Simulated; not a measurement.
**Molecular dynamics of Li2PbSiS4**

Level of theory: DFT, PBE, scalar-relativistic, no spin polarisation; plane waves to 420 eV with PAW datasets, Γ-centred 3×3×3 mesh, 0.05 eV Gaussian smearing. The datasets are the program's generated set soft_2.

The chain of runs began from a cell as deposited in COD, expanded in volume.

A 1×1×2 supercell of the relaxed crystal (16 atoms) starts from its ideal positions with Maxwell–Boltzmann velocities for 600 K; NVT with a Langevin thermostat, time step 2.0 fs.

```yaml
crystal:
  lattice:
    - [-3.2431425105, 3.2431425105, 3.9404953684]
    - [3.2431425105, -3.2431425105, 3.9404953684]
    - [6.4862850209, 6.4862850209, -7.8809907367]
  atoms:
    - { symbol: Li, position: [0.75, 0.25, 0.25] }
    - { symbol: Li, position: [0.25, 0.75, 0.25] }
    - { symbol: Si, position: [0.0, 0.0, 0.0] }
    - { symbol: Pb, position: [0.5, 0.5, 0.0] }
    - { symbol: S, position: [0.3480011967, 0.3480011967, 0.1907982545] }
    - { symbol: S, position: [0.6519988033, 0.0335953122, 0.0] }
    - { symbol: S, position: [0.9664046878, 0.9664046878, 0.3092017455] }
    - { symbol: S, position: [0.0335953122, 0.6519988033, 0.0] }
    - { symbol: Li, position: [0.75, 0.25, 0.75] }
    - { symbol: Li, position: [0.25, 0.75, 0.75] }
    - { symbol: Si, position: [0.0, 0.0, 0.5] }
    - { symbol: Pb, position: [0.5, 0.5, 0.5] }
    - { symbol: S, position: [0.3480011967, 0.3480011967, 0.6907982545] }
    - { symbol: S, position: [0.6519988033, 0.0335953122, 0.5] }
    - { symbol: S, position: [0.9664046878, 0.9664046878, 0.8092017455] }
    - { symbol: S, position: [0.0335953122, 0.6519988033, 0.5] }
basis:
  ecutwfc: 420
  ecutrho_ratio: 4
kpoints:
  mp_grid: { grid: [3, 3, 3] }
hamiltonian:
  xc: pbe
scf:
  occupations: { method: gaussian, width: 0.05 }
output:
  forces: true
  stress: true
  eigenvalues: true
md:
  timestep: 2.0
  n_steps: 30
  ensemble: nvt_langevin
  temperature: 600
  initial_velocities: maxwell_boltzmann
  seed: 175128
```

Launched as:
```sh
dft run input.yaml --threads 8 --pin off --max-ram 12288MiB --backend cpu --events-out ev --progress --plain --runs-dir out
```

Question: How do temperature, potential energy and pressure develop over the first steps?

Answer: Kinetic energy flows into the lattice: the temperature goes from 562 K to a minimum of 226 K at 28 fs and stands at 274 K after 60 fs, with the potential energy 56 meV/atom over the start. Starting from the bottom of their wells, the modes swing together and trade kinetic for potential energy, and the thermostat adds or takes energy besides: kinetic plus potential energy has changed by 19 meV/atom at the last step. On so few atoms its random kicks make the temperature jump from step to step. The run is far too short for thermal averages. The temperature counts 3N degrees of freedom, and the pressure holds the kinetic part.

```csv
t (fs),T (K),E_pot − E_pot(0) (meV/atom),P (GPa),rms shift (Å)
0.0,562,0.0,0.35,0.000
6.0,504,7.4,0.60,0.058
12.0,380,23.9,1.01,0.111
18.0,265,40.2,1.36,0.149
24.0,236,46.8,1.52,0.171
30.0,245,42.7,1.33,0.180
36.0,373,36.0,1.14,0.185
42.0,446,33.2,0.93,0.193
48.0,396,38.5,0.71,0.208
54.0,332,48.0,0.55,0.228
60.0,274,56.3,0.39,0.243
```

Question: At t = 56.0 fs the atoms stand as follows. Give the forces (eV/Å).
```xyz
16
Lattice="-3.243 3.243 3.940 3.243 -3.243 3.940 6.486 6.486 -7.881" Properties=species:S:1:pos:R:3 pbc="T T T"
Li    0.124    3.157    2.353
Li    3.412   -0.052    1.866
Si   -0.121   -0.036   -0.068
Pb   -0.018    0.040    3.857
S     1.143    1.370    1.035
S    -2.066    1.911    2.717
S     2.042    1.919    5.190
S     1.854   -1.967    2.739
Li    3.487    6.379   -1.710
Li    6.447    2.989   -1.791
Si    3.383    3.117   -3.894
Pb    3.182    3.288    0.033
S     4.770    4.279   -2.695
S     1.389    5.200   -1.374
S     5.227    5.244    1.156
S     5.310    1.093   -1.054
```

Answer: 
```
atom     Fx     Fy     Fz
 Li1  -0.49  -0.05  -0.38
 Li2  -0.46   0.16   0.17
 Si3   1.07   0.83  -0.29
 Pb4   0.09  -0.22   0.19
  S5   0.16  -0.60   0.37
  S6  -0.17   0.50  -0.04
  S7   0.72  -0.32  -0.05
  S8   0.88   0.29  -0.42
 Li9  -0.64  -0.42  -0.42
Li10   0.42   0.24   0.00
Si11   0.52  -0.37   0.12
Pb12  -0.01  -0.12  -0.02
 S13  -0.86   0.09  -0.33
 S14  -0.61   0.22   0.68
 S15  -0.51  -0.64   0.91
 S16  -0.10   0.41  -0.48
```

Run time: 2.2 min on 8 threads of Arm Neoverse V2, with other jobs on the host, peak memory 1.4 GiB.

No spin–orbit coupling, a notable omission for heavy elements.
